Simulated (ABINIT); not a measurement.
# BaO (Fm-3m) in ABINIT: a series of runs

Aim: see how the results for BaO move with the level of theory and the settings. Levels: PBE, HSE06, PBE0. Tasks: single point.

All numbers are computed with ABINIT 10.8.3 (patched build); they aren't measurements. Logs are shortened: lines on timing, memory, paths and dates and some standing lists are left out, and cuts for length are marked. The log counts tension as positive stress, the text compression.

**1. The crystal as given**

Symmetry: Fm-3m, No. 225, cubic system. Conventional cell: a = 5.500 Å, b = 5.500 Å, c = 5.500 Å, α = 90.00°, β = 90.00°, γ = 90.00°. Ba (site symmetry m-3m) is surrounded by 6 O at 2.75 Å. O (site symmetry m-3m) has 6 Ba at 2.75 Å as nearest neighbours.

**2. Single point, PBE**

Input file run.abi:

```
# Pseudopotentials
pp_dirpath "./"
pseudos "Ba.upf, O.upf"

# Structure
acell 7.3493098652 7.3493098652 7.3493098652
rprim
     0.0000000000     0.7071067812     0.7071067812
     0.7071067812     0.0000000000     0.7071067812
     0.7071067812     0.7071067812     0.0000000000
ntypat 2
znucl 56 8
natom 2
typat 1 2
xred
     0.0000000000     0.0000000000     0.0000000000
     0.5000000000     0.5000000000     0.5000000000

# Plane-wave basis
ecut 35.0

# k points
kptopt 1
ngkpt 6 6 6
nshiftk 1
shiftk 0.0 0.0 0.0

# Exchange and correlation
ixc 11

# Bands and occupations
nband 10
occopt 1

# SCF cycle
nstep 100
tolvrs 1.0e-10
diemac 6.0

# Output
iomode 3
prtwf 0
prtden 0
prteig 0
prtebands 0
enunit 1
```

Potentials or basis: PseudoDojo NC SR PBE v0.4.1 standard.

On the command line:

```console
$ mpirun --bind-to none -np 8 abinit run.abi > log 2>&1
```

run.abo:

```text
.Version 10.8.3 of ABINIT
 Symmetries : space group Fm -3 m (#225); Bravais cF (face-center cubic)
================================================================================
 Values of the parameters that define the memory need of the present run
     intxc =       0    ionmov =       0      iscf =       7    lmnmax =       6
     lnmax =       6     mgfft =      40  mpssoang =       3    mqgrid =    3001
     natom =       2  nloc_mem =       1    nspden =       1   nspinor =       1
    nsppol =       1      nsym =      48    n1xccc =    2501    ntypat =       2
    occopt =       1   xclevel =       2
       mpw =        2798          nfft =       64000          nkpt =          16
================================================================================
================================================================================

--------------------------------------------------------------------------------
------------- Echo of variables that govern the present computation ------------
--------------------------------------------------------------------------------
 -outvars: echo values of preprocessed input variables --------
            acell      7.3493098652E+00  7.3493098652E+00  7.3493098652E+00 Bohr
              amu      1.37327000E+02  1.59994000E+01
           diemac      6.00000000E+00
             ecut      3.50000000E+01 Hartree
           enunit           1
              ixc          11
         kptrlatt        6    0    0      0    6    0      0    0    6
          kptrlen      4.40958592E+01
            natom           2
            nband          10
            ngfft          40      40      40
             nkpt          16
            nstep         100
             nsym          48
           ntypat           2
           prtden           0
        prtebands           0
           prteig           0
            prtwf           0
            rprim      0.0000000000E+00  7.0710678120E-01  7.0710678120E-01
                       7.0710678120E-01  0.0000000000E+00  7.0710678120E-01
                       7.0710678120E-01  7.0710678120E-01  0.0000000000E+00
          spgroup         225
           tolvrs      1.00000000E-10
            typat      1  2
           xangst      0.0000000000E+00  0.0000000000E+00  0.0000000000E+00
                       2.7499999982E+00  2.7499999982E+00  2.7499999982E+00
            xcart      0.0000000000E+00  0.0000000000E+00  0.0000000000E+00
                       5.1967468428E+00  5.1967468428E+00  5.1967468428E+00
             xred      0.0000000000E+00  0.0000000000E+00  0.0000000000E+00
                       5.0000000000E-01  5.0000000000E-01  5.0000000000E-01
            znucl       56.00000    8.00000

================================================================================

 chkinp: Checking input parameters for consistency.

================================================================================
== DATASET  1 ==================================================================

--- !DatasetInfo
iteration_state: {dtset: 1, }
dimensions: {natom: 2, nkpt: 16, mband: 10, nsppol: 1, nspinor: 1, nspden: 1, mpw: 2798, }
cutoff_energies: {ecut:  35.0, pawecutdg:  -1.0, }
electrons: {nelect:   1.60000000E+01, charge:   0.00000000E+00, occopt:   1.00000000E+00, tsmear:   1.00000000E-02, }
meta: {optdriver: 0, ionmov: 0, optcell: 0, iscf: 7, paral_kgb: 0, }
...

 Exchange-correlation functional for the present dataset will be:
  GGA: Perdew-Burke-Ernzerhof functional - ixc=11
  J.P.Perdew, K.Burke, M.Ernzerhof, PRL 77, 3865 (1996)

 Real(R)+Recip(G) space primitive vectors, cartesian coordinates (Bohr,Bohr^-1):
 R(1)=  0.0000000  5.1967468  5.1967468  G(1)= -0.0962140  0.0962140  0.0962140
 R(2)=  5.1967468  0.0000000  5.1967468  G(2)=  0.0962140 -0.0962140  0.0962140
 R(3)=  5.1967468  5.1967468  0.0000000  G(3)=  0.0962140  0.0962140 -0.0962140
 Unit cell volume ucvol=  2.8068854E+02 bohr^3
 Angles (23,13,12)=  6.00000000E+01  6.00000000E+01  6.00000000E+01 degrees

 getcut: wavevector=  0.0000  0.0000  0.0000  ngfft=  40  40  40
         ecut(hartree)=     35.000   => boxcut(ratio)=   2.04369

--- Pseudopotential description ------------------------------------------------
- pspini: atom type   1  psp file is ./Ba.upf
12 -101130 2 -1 1958                          pspcod,pspxc,lmax,lloc,mmax
     nproj     2     2     2

- pspini: atom type   2  psp file is ./O.upf
12 -101130 2 -1 936                           pspcod,pspxc,lmax,lloc,mmax
     nproj     2     2     1

   5.27151310E+02                                ecore*ucvol(ha*bohr**3)
--------------------------------------------------------------------------------

================================================================================

--- !BeginCycle
iteration_state: {dtset: 1, }
solver: {iscf: 7, nstep: 100, nline: 4, wfoptalg: 0, }
tolerances: {tolvrs: 1.00E-10, }
...

     iter   Etot(hartree)      deltaE(h)  residm     vres2
 ETOT  1  -44.498723746624    -4.450E+01 1.079E-01 1.052E+03
 ETOT  2  -43.626952387286     8.718E-01 1.667E-02 4.420E+03
 ETOT  3  -44.688710491145    -1.062E+00 1.606E-02 1.624E+02
 ETOT  4  -44.728220258881    -3.951E-02 3.205E-03 4.469E+00
 ETOT  5  -44.726010798709     2.209E-03 7.821E-04 1.307E+01
 ETOT  6  -44.728694600906    -2.684E-03 7.552E-04 8.697E-01
 ETOT  7  -44.728844235480    -1.496E-04 4.809E-05 1.964E-01
 ETOT  8  -44.728885968031    -4.173E-05 7.402E-05 1.173E-03
 ETOT  9  -44.728886128331    -1.603E-07 4.258E-06 1.340E-05
 ETOT 10  -44.728886130231    -1.900E-09 7.525E-06 3.627E-06
 ETOT 11  -44.728886131334    -1.102E-09 1.038E-06 3.156E-09
 ETOT 12  -44.728886131335    -1.265E-12 8.013E-07 6.362E-10
 ETOT 13  -44.728886131335    -7.816E-14 2.018E-06 1.323E-11

 At SCF step   13       vres2   =  1.32E-11 < tolvrs=  1.00E-10 =>converged.

 Cartesian components of stress tensor (hartree/bohr^3)
  sigma(1 1)= -1.06845967E-04  sigma(3 2)=  0.00000000E+00
  sigma(2 2)= -1.06845967E-04  sigma(3 1)=  0.00000000E+00
  sigma(3 3)= -1.06845967E-04  sigma(2 1)=  0.00000000E+00

--- !ResultsGS
iteration_state: {dtset: 1, }
comment   : Summary of ground state results
lattice_vectors:
- [  0.0000000,   5.1967468,   5.1967468, ]
- [  5.1967468,   0.0000000,   5.1967468, ]
- [  5.1967468,   5.1967468,   0.0000000, ]
lattice_lengths: [   7.34931,    7.34931,    7.34931, ]
lattice_angles: [ 60.000,  60.000,  60.000, ] # degrees, (23, 13, 12)
lattice_volume:   2.8068854E+02
convergence: {deltae: -7.816E-14, res2:  1.323E-11, residm:  2.018E-06, diffor: null, }
etotal    :  -4.47288861E+01
entropy   :   0.00000000E+00
fermie    :   2.12210910E-01
cartesian_stress_tensor: # hartree/bohr^3
- [ -1.06845967E-04,   0.00000000E+00,   0.00000000E+00, ]
- [  0.00000000E+00,  -1.06845967E-04,   0.00000000E+00, ]
- [  0.00000000E+00,   0.00000000E+00,  -1.06845967E-04, ]
pressure_GPa:   3.1435E+00
xred      :
- [  0.0000E+00,   0.0000E+00,   0.0000E+00, Ba]
- [  5.0000E-01,   5.0000E-01,   5.0000E-01,  O]
cartesian_forces: # hartree/bohr
- [ -0.00000000E+00,  -0.00000000E+00,  -0.00000000E+00, ]
- [ -0.00000000E+00,  -0.00000000E+00,  -0.00000000E+00, ]
force_length_stats: {min:   0.00000000E+00, max:   0.00000000E+00, mean:   0.00000000E+00, }
...

 Integrated electronic density in atomic spheres:
 ------------------------------------------------
 Atom  Sphere_radius  Integrated_density
    1        2.00000          5.29928959
    2        2.00000          6.07993147
================================================================================

 ----iterations are completed or convergence reached----

 Mean square residual over all n,k,spin=   13.161E-09; max=  20.182E-07
 reduced coordinates (array xred) for    2 atoms
       0.000000000000      0.000000000000      0.000000000000
       0.500000000000      0.500000000000      0.500000000000
 rms dE/dt=  0.0000E+00; max dE/dt=  0.0000E+00; dE/dt below (all hartree)
    1       0.000000000000      0.000000000000      0.000000000000
    2       0.000000000000      0.000000000000      0.000000000000

 cartesian coordinates (angstrom) at end:
    1      0.00000000000000     0.00000000000000     0.00000000000000
    2      2.74999999818840     2.74999999818840     2.74999999818840

 cartesian forces (hartree/bohr) at end:
    1     -0.00000000000000    -0.00000000000000    -0.00000000000000
    2     -0.00000000000000    -0.00000000000000    -0.00000000000000
 frms,max,avg= 0.0000000E+00 0.0000000E+00   0.000E+00  0.000E+00  0.000E+00 h/b

 cartesian forces (eV/Angstrom) at end:
    1     -0.00000000000000    -0.00000000000000    -0.00000000000000
    2     -0.00000000000000    -0.00000000000000    -0.00000000000000
 frms,max,avg= 0.0000000E+00 0.0000000E+00   0.000E+00  0.000E+00  0.000E+00 e/A
 length scales=  7.349309865200  7.349309865200  7.349309865200 bohr
              =  3.889087293890  3.889087293890  3.889087293890 angstroms
 Fermi (or HOMO) energy (eV) =   5.77455   Average Vxc (eV)=  -9.95174
 Eigenvalues (   eV  ) for nkpt=  16  k points:
 kpt#   1, nband= 10, wtk=  0.00463, kpt=  0.0000  0.0000  0.0000 (reduced coord)
 -20.13101   -9.26204   -4.58800   -4.58800   -4.58800    5.33561    5.33561    5.33561
   9.43226   10.47579
 prteigrs : prtvol=0 or 1, do not print more k-points.

--- !EnergyTerms
iteration_state     : {dtset: 1, }
comment             : Components of total free energy in Hartree
kinetic             :  1.75920642961759E+01
hartree             :  7.14965087536798E+00
xc                  : -1.09332869853264E+01
Ewald energy        : -3.62875665813371E+01
psp_core            :  1.87806496906867E+00
local_psp           : -2.50870805530068E+01
non_local_psp       :  9.59267847722702E-01
total_energy        : -4.47288861313351E+01
total_energy_eV     : -1.21713499687226E+03
band_energy         : -2.22554106220806E+00
...

 Cartesian components of stress tensor (hartree/bohr^3)
  sigma(1 1)= -1.06845967E-04  sigma(3 2)=  0.00000000E+00
  sigma(2 2)= -1.06845967E-04  sigma(3 1)=  0.00000000E+00
  sigma(3 3)= -1.06845967E-04  sigma(2 1)=  0.00000000E+00

-Cartesian components of stress tensor (GPa)         [Pressure=  3.1435E+00 GPa]
- sigma(1 1)= -3.14351689E+00  sigma(3 2)=  0.00000000E+00
- sigma(2 2)= -3.14351689E+00  sigma(3 1)=  0.00000000E+00
- sigma(3 3)= -3.14351689E+00  sigma(2 1)=  0.00000000E+00

== END DATASET(S) ==============================================================
================================================================================

 -outvars: echo values of variables after computation  --------
            acell      7.3493098652E+00  7.3493098652E+00  7.3493098652E+00 Bohr
           etotal     -4.4728886131E+01
            fcart     -0.0000000000E+00 -0.0000000000E+00 -0.0000000000E+00
                      -0.0000000000E+00 -0.0000000000E+00 -0.0000000000E+00
            rprim      0.0000000000E+00  7.0710678120E-01  7.0710678120E-01
                       7.0710678120E-01  0.0000000000E+00  7.0710678120E-01
                       7.0710678120E-01  7.0710678120E-01  0.0000000000E+00
           strten     -1.0684596736E-04 -1.0684596736E-04 -1.0684596736E-04
                       0.0000000000E+00  0.0000000000E+00  0.0000000000E+00
           xangst      0.0000000000E+00  0.0000000000E+00  0.0000000000E+00
                       2.7499999982E+00  2.7499999982E+00  2.7499999982E+00
             xred      0.0000000000E+00  0.0000000000E+00  0.0000000000E+00
                       5.0000000000E-01  5.0000000000E-01  5.0000000000E-01
 Calculation completed.
```

Run time: 2.2 s. Hardware: 8 MPI ranks of AMD EPYC 9R45 (Zen 5), shared host; peak memory 0.56 GiB.

Results:

```yaml
Free_energy: -1217.1350 eV
Band_gap_on_the_k_mesh: 1.94 eV, direct
Valence_electrons_inside_the_program's_atomic_spheres: Ba 5.30; O 6.08
```

Levels at points of the mesh, in eV from the valence-band top:
```csv
k point,band 5,band 6,band 7,band 8,band 9,band 10
"(0.00, 0.00, 0.00)",-10.36,-0.44,-0.44,-0.44,3.66,4.70
"(0.50, 0.00, 0.00)",-10.49,-2.06,-1.57,-1.57,4.96,7.24
"(0.50, 0.50, 0.00)",-10.98,-0.21,-0.21,0.00,1.94,6.08
```

Caveat: the cutoff is too short for stress, so the log's stress isn't used; this set's barium file shifts pressures by 1 GPa against other sets; this release of the barium file is off; spin-orbit coupling is left out, which moves the levels of the heavy elements. A k mesh can miss the band edges.

(Continued in part 2 of 2.)
